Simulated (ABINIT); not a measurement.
Runs of ABINIT 10.8.3 (patched build) on SiC (Moissanite 3C). Symmetry: F-43m, No. 216, cubic system. Conventional cell: a = 4.358 Å, b = 4.358 Å, c = 4.358 Å, α = 90.00°, β = 90.00°, γ = 90.00°. Si (site symmetry -43m) has 4 C at 1.89 Å as nearest neighbours. C (site symmetry -43m) has 4 Si at 1.89 Å as nearest neighbours. 

```tsv
task	level	potentials or basis	k mesh	cutoff (eV)	smearing	cutoff of the screening (Ha)	bands in the sums	wave-function cutoff in the screening (Ha)	frequency treatment	extrapolar completion of the band sums	mesh quality	gap on the mesh (eV)	pressure (GPa)
one-shot levels of the hybrid B3LYP	LDA	PseudoDojo NC SR LDA v0.4.1 standard	6 × 6 × 6	1007	fixed	-	12	-	-	-	not flagged	1.32	-
single point	PBE	PseudoDojo NC SR PBE v0.4.1 standard	8 × 8 × 8	1007	fermi-dirac 0.05 eV	-	-	-	-	-	not flagged	(a)	3.0
one-shot levels of the hybrid HF	PBEsol	PseudoDojo NC SR PBEsol v0.4.1 standard	6 × 6 × 6	1007	fixed	-	12	-	-	-	not flagged	1.23	-
dielectric tensor	PBE	PseudoDojo NC SR PBE v0.4.1 standard	4 × 4 × 4, with 4 shifts	1116	fixed	-	-	-	-	-	coarse	-	(b)
dielectric tensor	PBEsol	PseudoDojo NC SR PBEsol v0.4.1 standard	6 × 6 × 6, with 4 shifts	1007	fixed	-	-	-	-	-	not flagged	-	-0.4
```

Alike in all rows: no spin polarisation; cell as given.

Task: Estimate the missing entries.

Result: (a) 1.36; (b) 3.2.

Caveats: some runs use coarse meshes; the cell is more than 3 GPa from zero pressure, which shifts response properties (some runs).

A k mesh can miss the band edges.

Not every run made on this cell is shown here.

Time and hardware: 5 timed runs behind this (inputs of 2 atoms) needed 3.2 s to 5.6 min of wall time each (median 36 s), on 1 to 4 threads or MPI ranks of various Arm Neoverse and Intel Xeon processors. For example: PBE single point, 3.2 s on 4 MPI ranks. The hosts were shared with other jobs, which can slow a run.
